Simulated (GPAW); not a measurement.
# CrB4 (Immm) in GPAW: single point with PBE

Aim: the single point of CrB4 with PBE.

Program: GPAW 26.7.0. These are calculated values, not measurements. Logs are shortened: lines on timing, memory, paths and dates and some standing lists are left out, and cuts for length are marked. The log counts tension as positive stress, the text compression.

### 1 The cell of the first run

Symmetry: Immm, No. 71, orthorhombic system. The conventional cell has a = 2.872 Å, b = 4.748 Å, c = 5.705 Å, α = 90.00°, β = 90.00°, γ = 90.00°. Around Cr (site symmetry mmm) lie 12 B at 2.17 to 2.23 Å. Around B (site symmetry m) lie 4 B at 1.78 to 1.87 Å.

### 2 Single point, PBE, collinear spin, ferromagnetic start (strain = 0.04)

File run.py:

```python
from ase.dft.bandgap import bandgap
from ase.io import read, write
from ase.units import GPa
from gpaw import GPAW, PW

atoms = read('CrB4.xyz')
atoms.set_initial_magnetic_moments([3.0, 0.0, 0.0, 0.0, 0.0])

calc = GPAW(mode=PW(800),
            xc='PBE',
            kpts={'size': (8, 8, 8), 'gamma': True},
            occupations={'name': 'fermi-dirac', 'width': 0.05},
            nbands=22,
            convergence={'density': 1e-05, 'energy': 1e-05},
            maxiter=150,
            txt='gpaw.txt')
atoms.calc = calc
energy = atoms.get_potential_energy()
forces = atoms.get_forces()
stress = atoms.get_stress()
calc.write('gs.gpw')
write('result.traj', atoms)
print(f'Energy: {energy:.6f} eV')
print('Forces (eV/A):')
print(forces.round(4))
print('Stress (GPa):', (stress / GPa).round(3))
print('Moments:', calc.get_magnetic_moments().round(3))
print('Fermi level:', round(calc.get_fermi_level(), 4), 'eV')
print(f'Gap: {bandgap(calc)[0]:.4f} eV, direct: {bandgap(calc, direct=True)[0]:.4f} eV')
```

File CrB4.xyz:

```xyz
5
Lattice="-1.4358500000 2.3741000000 2.8525120000 1.4358500000 -2.3741000000 2.8525120000 1.4358500000 2.3741000000 -2.8525120000" Properties=species:S:1:pos:R:3 pbc="T T T"
Cr     0.0000000000      0.0000000000      0.0000000000
B      0.0000000000      0.9178270600      1.9630987584
B      1.4358500000      1.4562729400      0.8894132416
B      0.0000000000      0.9178270600      3.7419252416
B      1.4358500000      1.4562729400     -0.8894132416
```

Potentials or basis: GPAW PAW data sets (gpaw-data 1.2.1), pw.

The run is started by

```bash
> OMP_NUM_THREADS=1 python run.py
```

gpaw.txt:

```text
__  _  _
 | _ |_)|_||  |
 |__||  | ||/\| - 26.7.0

Input parameters:
  mode=PW(ecut=800.0),
  convergence={'density': 1e-05, 'energy': 1e-05},
  kpts=MonkhorstPack(size=(8, 8, 8), gamma=True),
  maxiter=150,
  nbands=22,
  occupations=Occupations(name='fermi-dirac', width=0.05),
  xc=XC(name='PBE')

Diagonalizing LCAO Hamiltonian
Converting LCAO to pw mode

       B

       B
           B

       Cr
           B

Atoms  # Å, Bohr magnetons
|   | symbol |        x |        y |         z |    initial magnetic moments |
|---|--------|----------|----------|-----------|-----------------------------|
| 0 |     Cr | 0.000000 | 0.000000 |  0.000000 | ( 0.0000,  0.0000,  3.0000) |
| 1 |      B | 0.000000 | 0.917827 |  1.963099 | ( 0.0000,  0.0000,  0.0000) |
| 2 |      B | 1.435850 | 1.456273 |  0.889413 | ( 0.0000,  0.0000,  0.0000) |
| 3 |      B | 0.000000 | 0.917827 |  3.741925 | ( 0.0000,  0.0000,  0.0000) |
| 4 |      B | 1.435850 | 1.456273 | -0.889413 | ( 0.0000,  0.0000,  0.0000) |

Unit cell  # Å
| periodic |         x |         y |         z |  lengths |     angles |
|----------|-----------|-----------|-----------|----------|------------|
|      yes | -1.435850 |  2.374100 |  2.852512 | 3.979302 | 137.697687 |
|      yes |  1.435850 | -2.374100 |  2.852512 | 3.979302 | 106.744699 |
|      yes |  1.435850 |  2.374100 | -2.852512 | 3.979302 |  88.412039 |

Number of symmetries: 8
Symmetry operations  # r_c * U_cc + t_c -> r_c
|   | kind |            matrix            |
|---|------|------------------------------|
| 0 |  σ   |  1, 1, 1,  0, 0,-1,  0,-1, 0 |
| 1 |  E   |  1, 0, 0,  0, 1, 0,  0, 0, 1 |
| 2 |  C2  |  0, 1, 0,  1, 0, 0, -1,-1,-1 |
| 3 |  C2  |  0, 0, 1, -1,-1,-1,  1, 0, 0 |
| 4 |  σ   |  0, 0,-1,  1, 1, 1, -1, 0, 0 |
| 5 |  σ   |  0,-1, 0, -1, 0, 0,  1, 1, 1 |
| 6 |  i   | -1, 0, 0,  0,-1, 0,  0, 0,-1 |
| 7 |  C2  | -1,-1,-1,  0, 0, 1,  0, 1, 0 |

BZ-sampling:
  Number of BZ points: 512
  Number of IBZ points: 95

  Monkhorst-Pack size: [8, 8, 8]
  Monkhorst-Pack shift: [0.0625, 0.0625, 0.0625]

K-points  # in reciprocal-cell coordinates
|     |                                coordinates |     weight |
|-----|--------------------------------------------|------------|
|   0 | (  0.00000000,   0.00000000,   0.00000000) | 0.00195312 |
|   1 | (  0.12500000,  -0.12500000,  -0.12500000) | 0.00390625 |
|   2 | (  0.12500000,  -0.12500000,   0.00000000) | 0.00781250 |
|   3 | (  0.12500000,  -0.12500000,   0.12500000) | 0.00390625 |
|   4 | (  0.12500000,   0.00000000,  -0.12500000) | 0.00781250 |
|   5 | (  0.12500000,   0.00000000,   0.00000000) | 0.00781250 |
|   6 | (  0.12500000,   0.12500000,  -0.12500000) | 0.00390625 |
|   7 | (  0.25000000,  -0.25000000,  -0.25000000) | 0.00390625 |
|   8 | (  0.25000000,  -0.25000000,  -0.12500000) | 0.00781250 |
|   9 | (  0.25000000,  -0.25000000,   0.00000000) | 0.00781250 |
| ... |                                            |            |
|  94 | (  0.50000000,   0.50000000,   0.50000000) | 0.00195312 |

Plane wave coefficients: 2022
Cutoff: 800.0 eV

Spin-components: 2 (collinear spins)
Bands:           22
Projectors:      26
Spin-degeneracy: 1
Datatype:        complex128

Parallelization:
  kpt:    1
  domain: 1
  band:   1

Density:
  Valence electrons: 18.0
  Components: 2
  Grid points: [27 27 27]
  Charge: 0.0  # |e|

Potential:
  Grid points: [27 27 27]

species:
  Cr:
    name:    Chromium
    Z:       24.0
    valence: 6
    core:    18
    charge:  0.0  # [|e|]
    compensation charges:
      type: gauss
      rc: 0.35  # [Å]
      lmax: 2
    cutoffs:
      filter: 2.14  # [Å]
      core: 3.04  # [Å]
    projectors
    | kind |    occ | energy [eV] | rcut [Å] |
    |------|--------|-------------|----------|
    |   4s |  1.000 |      -4.007 |    1.164 |
    |   4p |  0.000 |      -0.989 |    1.217 |
    |   3d |  5.000 |      -2.913 |    1.111 |
    |    s |        |      23.205 |    1.164 |
    |    p |        |      26.223 |    1.217 |
    |    d |        |      24.299 |    1.111 |

    Using partial waves for Cr as LCAO basis

  B:
    name:    Boron
    Z:       5.0
    valence: 3
    core:    2
    charge:  0.0  # [|e|]
    compensation charges:
      type: gauss
      rc: 0.20  # [Å]
      lmax: 2
    cutoffs:
      filter: 1.14  # [Å]
      core: 1.38  # [Å]
    projectors
    | kind |    occ | energy [eV] | rcut [Å] |
    |------|--------|-------------|----------|
    |   2s |  2.000 |      -9.443 |    0.635 |
    |   2p |  1.000 |      -3.606 |    0.635 |
    |    s |        |      17.768 |    0.635 |
    |    p |        |      23.605 |    0.635 |
    |    d |        |       0.000 |    0.635 |

    Using partial waves for B as LCAO basis

Reference energy: -31260.335719  # eV

eigensolver:
  PPCG
  Converge bands: occupied
  niter=2

density mixing:
  MSR1-Mixer
  Pratt-step length: 0.05
  Maximum mixing coefficient: 0.75
  Old densities: 10
  SVD Regularization: 0.005
  Good broyden scale: 1.0
  Trust region scale: 1.0
  Backstep threshold: 4.0
  History deletion threshold: 6.0
  Fourier metric: weight=20.0, sigma=0.015

occupation numbers:
  Fermi-Dirac:
    width: 0.0500  # eV

poisson solver:
  ecut: 6400.0  # eV

xc functional:
  name: PBE with 2 nearest neighbor stencil

convergence criteria:
- Maximum integral of absolute [dens]ity change: 1e-05 electrons / valence electron
- Maximum [total energy] change in last 3 cyles: 1e-05 eV / valence electron
- Maximum integral of absolute [eigenst]ate change: 4e-08 eV^2 / valence electron
maximum number of iterations: 150

SCF iterations
|iter     | |      energy | eigst |  dens |  magmom |
|---------|-|-------------|-------|-------|---------|
|iter:   1| |  -37.385062 | +0.28 |       |  +2.9918|
|iter:   2| |  -37.314689 | -1.49 | -0.60 |  +2.8738|
|iter:   3| |  -37.546076 | -1.86 | -0.64 |  +1.6722|
|iter:   4| |  -37.481682 | -1.75 | -0.81 |  +0.5327|
|iter:   5| |  -37.518882 | -2.52 | -1.28 |  +0.1516|
|iter:   6| |  -37.530761 | -3.04 | -1.49 |  -0.0435|
|iter:   7| |  -37.535049 | -4.07 | -1.94 |  -0.0322|
|iter:   8| |  -37.536004 | -4.48 | -2.30 |  -0.0059|
|iter:   9| |  -37.536046 | -5.70 | -3.04 |  +0.0002|
|iter:  10| |  -37.536056c| -6.24 | -3.51 |  +0.0010|
|iter:  11| |  -37.536056c| -7.22 | -4.06 |  +0.0002|
|iter:  12| |  -37.536056c| -7.68c| -4.61 |  -0.0000|
|iter:  13| |  -37.536056c| -8.32c| -5.20c|  -0.0000|

Converged in 13 steps
Energy contributions relative to reference atoms: (reference = -31260.335719)

Energy contributions:
  Kinetic:          -4.655725
  Coulomb:           0.032761
  Zero:              0.326617
  External:          0.000000
  Xc:              -33.237553
  Entropy:          -0.004313
  Spinorbit:         0.000000
  ----------------------------
  Free energy:     -37.538213
  Extrapolated:    -37.536056

dipole moment: (-3.551416, -5.872073, -7.055372)  # |e|*Ang

Total magnetic moment: (0.000000, 0.000000, -0.000012)

Local magnetic moments
|        x |        y |         z |
|----------|----------|-----------|
| 0.000000 | 0.000000 |  0.000006 |  # Cr   0
| 0.000000 | 0.000000 | -0.000001 |  # B    1
| 0.000000 | 0.000000 | -0.000001 |  # B    2
| 0.000000 | 0.000000 | -0.000001 |  # B    3
| 0.000000 | 0.000000 | -0.000001 |  # B    4

Fermi level: 10.086
Eigenvalues  # (at kpt = [0.000, 0.000, 0.000])
| band index |      eig [eV] | occ [0-1] |      eig [eV] | occ [0-1] |
|------------|---------------|-----------|---------------|-----------|
|          0 |        -4.196 |     1.000 |        -4.196 |     1.000 |
|          1 |         2.257 |     1.000 |         2.257 |     1.000 |
|          2 |         4.369 |     1.000 |         4.369 |     1.000 |
|          3 |         4.816 |     1.000 |         4.816 |     1.000 |
|          4 |         5.118 |     1.000 |         5.118 |     1.000 |
|          5 |         5.745 |     1.000 |         5.745 |     1.000 |
[... 9 lines left out ...]
|         15 |        16.559 |     0.000 |        16.559 |     0.000 |
|         16 |        17.397 |     0.000 |        17.397 |     0.000 |
|        ... |               |           |               |           |
|         21 |        21.344 |     0.000 |        23.838 |     0.000 |

No gap
No difference between direct/indirect transitions

Forces  # eV/Ang
|        x |        y |        z |
|----------|----------|----------|
|  0.00000 |  0.00000 |  0.00000 |  # Cr   0
|  0.00000 |  0.18332 | -0.11412 |  # B    1
| -0.00000 | -0.18332 |  0.11412 |  # B    2
|  0.00000 |  0.18332 |  0.11412 |  # B    3
| -0.00000 | -0.18332 | -0.11412 |  # B    4

Stress tensor  # eV/Ang^3
|        x |        y |        z |
|----------|----------|----------|
| 0.047165 | 0.000000 | 0.000000 |
| 0.000000 | 0.010518 | 0.000000 |
| 0.000000 | 0.000000 | 0.199504 |

# Writing to gs.gpw (mode='')
```

Run time: 4.7 min. Hardware: 1 thread of Arm Neoverse V1, shared host; peak memory 0.36 GiB.

What came out:

- Free energy: -37.5382 eV
- Pressure: -13.7 GPa
- Largest force: 0.216 eV/Å
- Band gap on the k mesh: none (metal or under the smearing width)
- Net moment: 0.00 μB per cell

Forces on the atoms (eV/Å):
```
Cr   0.000  0.000  0.000
B    0.000  0.183 -0.114
B    0.000 -0.183  0.114
B    0.000  0.183  0.114
B    0.000 -0.183 -0.114
```

Stress tensor (GPa, compression positive):
```
 -7.56   0.00   0.00
  0.00  -1.69   0.00
  0.00   0.00 -31.96
```

Levels at points of the mesh, in eV from the Fermi level:
Spin up:
```
           k point  band 5  band 6  band 7  band 8  band 9  band 10  band 11  band 12  band 13  band 14
(0.00, 0.00, 0.00)   -4.97   -4.34   -2.26   -2.17   -0.66     2.81     3.65     3.69     4.15     4.31
(0.50, 0.00, 0.00)   -3.18   -2.71   -2.62   -1.86   -0.22     0.42     2.18     3.38     3.42     6.36
(0.50, 0.00, 0.50)   -4.87   -4.37   -3.84   -3.69   -2.00     1.36     2.35     2.95     3.02     6.03
(0.50, 0.50, 0.00)   -5.78   -4.39   -4.04   -1.69   -0.57     0.73     1.44     2.48     4.55     4.59
(0.50, 0.50, 0.50)   -2.10   -1.95   -1.63   -0.69   -0.06    -0.01     0.56     2.55     3.04     8.07
```
Spin down:
```csv
k point,band 5,band 6,band 7,band 8,band 9,band 10,band 11,band 12,band 13,band 14
"(0.00, 0.00, 0.00)",-4.97,-4.34,-2.26,-2.17,-0.66,2.81,3.65,3.69,4.15,4.31
"(0.50, 0.00, 0.00)",-3.18,-2.71,-2.62,-1.86,-0.22,0.42,2.18,3.38,3.42,6.36
"(0.50, 0.00, 0.50)",-4.87,-4.37,-3.84,-3.69,-2.00,1.36,2.35,2.95,3.02,6.03
"(0.50, 0.50, 0.00)",-5.78,-4.39,-4.04,-1.69,-0.57,0.73,1.44,2.48,4.55,4.59
"(0.50, 0.50, 0.50)",-2.10,-1.95,-1.63,-0.69,-0.06,-0.01,0.56,2.55,3.04,8.07
```

Caveat: the density grid can change from cell to cell, which puts small steps into energies and stress; the starting moments collapsed, and a magnetic state may lie lower.
